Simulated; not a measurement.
Input and command of a calculation (plane waves; scalar-relativistic PAW potentials unless the input names others):

```yaml
crystal:
  lattice:
    - [0.0, 5.4161404705, 5.4161404705]
    - [5.4161404705, 0.0, 5.4161404705]
    - [5.4161404705, 5.4161404705, 0.0]
  atoms:
    - { symbol: Cs, position: [0.75, 0.75, 0.75] }
    - { symbol: Cs, position: [0.25, 0.25, 0.25] }
    - { symbol: Li, position: [0.5, 0.5, 0.5] }
    - { symbol: In, position: [0.0, 0.0, 0.0] }
    - { symbol: Cl, position: [0.7587864217, 0.2412135783, 0.2412135783] }
    - { symbol: Cl, position: [0.2412135783, 0.2412135783, 0.7587864217] }
    - { symbol: Cl, position: [0.2412135783, 0.7587864217, 0.7587864217] }
    - { symbol: Cl, position: [0.2412135783, 0.7587864217, 0.2412135783] }
    - { symbol: Cl, position: [0.7587864217, 0.2412135783, 0.7587864217] }
    - { symbol: Cl, position: [0.7587864217, 0.7587864217, 0.2412135783] }
basis:
  ecutwfc: 420
kpoints:
  mp_grid: { grid: [4, 4, 4] }
hamiltonian:
  xc: pbe
scf:
  occupations: { method: gaussian, width: 0.02 }
  max_iter: 100
output:
  forces: true
  eigenvalues: true
  stress: true
relax:
  adjacent_minimum: "off"
  f_tol: 0.01
  max_steps: 30
total_charge: 0.5
```

```bash
dft run input.yaml --threads 2 --pin off --max-ram 5120MiB --backend cpu --events-out ev --progress --plain --runs-dir out
```

Abridged log:
```
Warning: output.stress: scf.convergence.dr2_threshold = 1e-7 eV (the SCF's general default) is looser than the 1e-9 eV advised for a printed stress (1e-10 eV for each atom of the cell: 10). ...
Basis set: ecut = 420 eV, 6183 PW (Γ), exchange–correlation on 108×108×108 points (8 copies of the dense FFT grid, shifted against one another)
Bands: 48, of which v1, the nominal top of the filled ones, is band 38 counted from 1 (37 counted from 0)
Symmetry: 48 space group operations
k-points: 8 of 64
SCF iter   1: F=—  HF=-23638.245971 eV  |F-HF|=—  |Δ(HF+E_count)|=         —  Δρ=6.10e-3  dr2=2.44e-1  ethr=1.77e-3  ⟨swp⟩=10.6  Hψ=2030  notcnv=0  defer=4
SCF iter   2: F=—  HF=-23638.272627 eV  |F-HF|=—  |Δ(HF+E_count)|=   2.67e-2  Δρ=7.22e-3  dr2=3.51e-1  ethr=3.23e-4  ⟨swp⟩=4.2  Hψ=864  notcnv=0  defer=27
SCF iter   3: F=—  HF=-23638.150861 eV  |F-HF|=—  |Δ(HF+E_count)|=   1.22e-1  Δρ=9.47e-4  dr2=3.50e-3  ethr=3.23e-4  ⟨swp⟩=4.0  Hψ=761  notcnv=0  defer=27
SCF iter   4: F=—  HF=-23638.149866 eV  |F-HF|=—  |Δ(HF+E_count)|=   9.94e-4  Δρ=2.39e-4  dr2=1.64e-4  ethr=4.63e-6  ⟨swp⟩=3.0  Hψ=800  notcnv=0  defer=27
SCF iter   5: F=—  HF=-23638.149779 eV  |F-HF|=—  |Δ(HF+E_count)|=   8.69e-5  Δρ=8.09e-5  dr2=2.16e-5  ethr=2.17e-7  ⟨swp⟩=2.1  Hψ=633  notcnv=0  defer=27
SCF iter   6: F=-23638.149790 eV  HF=-23638.149789 eV  |F-HF|=2.59e-7  |Δ(HF+E_count)|=   9.90e-6  Δρ=2.48e-5  dr2=2.30e-6  ethr=3.31e-9  ⟨swp⟩=13.5  Hψ=2234  notcnv=0
SCF 1 converged in 6 iterations: F = -23638.149790 eV  dr2 = 2.30e-6
relax step   1: F+E_penalty+E_count = -23638.14978957 eV  Δ(F+E_penalty+E_count) = +0.000e0 eV  max|allowed force component| = 1.984e-1 eV/Å  Δτ_max = 0.0000 Å  (6 SCF iters, dr2 threshold 2.50e-6 eV, accepted)
Initial density: handed on by an earlier stage of this run
Initial wavefunctions: those handed on with the density
SCF iter   1: F=—  HF=-23638.167166 eV  |F-HF|=—  |Δ(HF+E_count)|=         —  Δρ=1.04e-3  dr2=1.70e-3  ethr=2.13e-6  ⟨swp⟩=2.6  Hψ=1398  notcnv=0  defer=27
SCF iter   2: F=—  HF=-23638.167114 eV  |F-HF|=—  |Δ(HF+E_count)|=   5.20e-5  Δρ=2.34e-4  dr2=4.56e-4  ethr=2.13e-6  ⟨swp⟩=3.0  Hψ=658  notcnv=0  defer=27
SCF iter   3: F=—  HF=-23638.167065 eV  |F-HF|=—  |Δ(HF+E_count)|=   4.92e-5  Δρ=1.57e-4  dr2=2.06e-4  ethr=6.04e-7  ⟨swp⟩=2.1  Hψ=633  notcnv=0  defer=27
SCF iter   4: F=—  HF=-23638.167019 eV  |F-HF|=—  |Δ(HF+E_count)|=   4.61e-5  Δρ=5.91e-5  dr2=3.48e-5  ethr=2.73e-7  ⟨swp⟩=2.6  Hψ=589  notcnv=0  defer=27
SCF iter   5: F=-23638.167008 eV  HF=-23638.167009 eV  |F-HF|=1.47e-6  |Δ(HF+E_count)|=   9.09e-6  Δρ=1.53e-5  dr2=1.72e-6  ethr=3.26e-9  ⟨swp⟩=13.0  Hψ=2179  notcnv=0
SCF 2 converged in 5 iterations: F = -23638.167008 eV  dr2 = 1.72e-6
relax step   2: F+E_penalty+E_count = -23638.16700795 eV  Δ(F+E_penalty+E_count) = -1.722e-2 eV  max|allowed force component| = 3.316e-2 eV/Å  Δτ_max = 0.0337 Å  (5 SCF iters, dr2 threshold 2.46e-6 eV, accepted)
SCF iter   1: F=—  HF=-23638.167561 eV  |F-HF|=—  |Δ(HF+E_count)|=         —  Δρ=1.40e-4  dr2=2.59e-5  ethr=4.41e-7  ⟨swp⟩=3.0  Hψ=880  notcnv=0  defer=27
SCF iter   2: F=—  HF=-23638.167461 eV  |F-HF|=—  |Δ(HF+E_count)|=   9.96e-5  Δρ=1.74e-5  dr2=1.70e-6  ethr=3.43e-8  ⟨swp⟩=2.0  Hψ=587  notcnv=0  defer=27
SCF iter   3: F=—  HF=-23638.167461 eV  |F-HF|=—  |Δ(HF+E_count)|=   2.32e-7  Δρ=1.22e-5  dr2=1.45e-6  ethr=2.25e-9  ⟨swp⟩=2.1  Hψ=657  notcnv=0  defer=27
SCF iter   4: F=—  HF=-23638.167461 eV  |F-HF|=—  |Δ(HF+E_count)|=   3.49e-7  Δρ=3.93e-6  dr2=1.80e-7  ethr=1.93e-9  ⟨swp⟩=2.2  Hψ=526  notcnv=0  defer=27
SCF iter   5: F=-23638.167461 eV  HF=-23638.167461 eV  |F-HF|=1.04e-8  |Δ(HF+E_count)|=   4.83e-8  Δρ=1.09e-6  dr2=1.19e-8  ethr=1.32e-10  ⟨swp⟩=10.9  Hψ=1685  notcnv=0
SCF 3 converged in 5 iterations: F = -23638.167461 eV  dr2 = 1.19e-8
relax step   3: F+E_penalty+E_count = -23638.16746079 eV  Δ(F+E_penalty+E_count) = -4.528e-4 eV  max|allowed force component| = 1.081e-3 eV/Å  Δτ_max = 0.0047 Å  (5 SCF iters, accepted)
SCF converged after 5 iterations
Free energy (F): -23638.167461 eV
Harris-Foulkes:  -23638.167461 eV  (|F-HF|=1.04e-8)
Internal energy: -23638.164926 eV  (E = F + TS)
E sigma→0 (E₀):  -23638.166194 eV
Entropy (-TS):   -0.002535 eV (-0.253 meV/atom)
Fermi energy:    1.287076 eV
--- Forces (eV/Å), atoms counted from 1 ---
  atom   1  Cs     0.00000000     0.00000000     0.00000000
  atom   2  Cs     0.00000000     0.00000000     0.00000000
  atom   3  Li     0.00000000     0.00000000     0.00000000
  atom   4  In     0.00000000     0.00000000     0.00000000
  atom   5  Cl    -0.00108056     0.00000000     0.00000000
  atom   6  Cl     0.00000000     0.00000000    -0.00108056
  atom   7  Cl     0.00108056     0.00000000     0.00000000
  atom   8  Cl     0.00000000    -0.00108056     0.00000000
  atom   9  Cl     0.00000000     0.00108056     0.00000000
  atom  10  Cl     0.00000000     0.00000000     0.00108056
--- Stress (GPa, compression-positive) ---
       -0.831585       0.000000       0.000000
        0.000000      -0.831585       0.000000
        0.000000       0.000000      -0.831585
  P = ⅓ Tr σ = -0.8316 GPa (-8.316 kbar)
--- Relaxed structure (3 steps of the walk, 3 accepted, 0 SCFs on fresh bases) ---
  F+E_penalty+E_count = -23638.16746079 eV   max|allowed force component| = 1.081e-3 eV/Å
  atoms:
    - { symbol: Cs, position: [0.75, 0.75, 0.75] }
    - { symbol: Cs, position: [0.25, 0.25, 0.25] }
    - { symbol: Li, position: [0.5, 0.5, 0.5] }
    - { symbol: In, position: [0.0, 0.0, 0.0] }
    - { symbol: Cl, position: [0.76146528, 0.23853471, 0.23853471] }
    - { symbol: Cl, position: [0.23853471, 0.23853471, 0.76146528] }
    - { symbol: Cl, position: [0.23853471, 0.76146528, 0.76146528] }
    - { symbol: Cl, position: [0.23853471, 0.76146528, 0.23853471] }
    - { symbol: Cl, position: [0.76146528, 0.23853471, 0.76146528] }
    - { symbol: Cl, position: [0.76146528, 0.76146528, 0.23853471] }
```

What is wrong with this input?

The fault is a net charge on a solid that should be neutral, 0.5 electrons a cell too few, offset by a uniform background, so that energy and pressure hang on that convention (total_charge: not typed → 0.5, the first being the value of the sound run). Setting it back cures it. The run converged all the same, with a total energy on another zero, pressure -0.83 GPa (with the neutralising background of the charged cell), largest force 0.001 eV/Å, no gap on the mesh, so convergence alone doesn't show that an input is right. A reference run from the same start on usual settings converged, and the end of its own relaxation has pressure -1.42 GPa, largest force 0.001 eV/Å, gap on the mesh 2.67 eV (its cell was held, or driven to that pressure on purpose).

It took 30 s on 2 threads of AMD EPYC (Zen 3), with other jobs on the host, peak memory 0.7 GiB.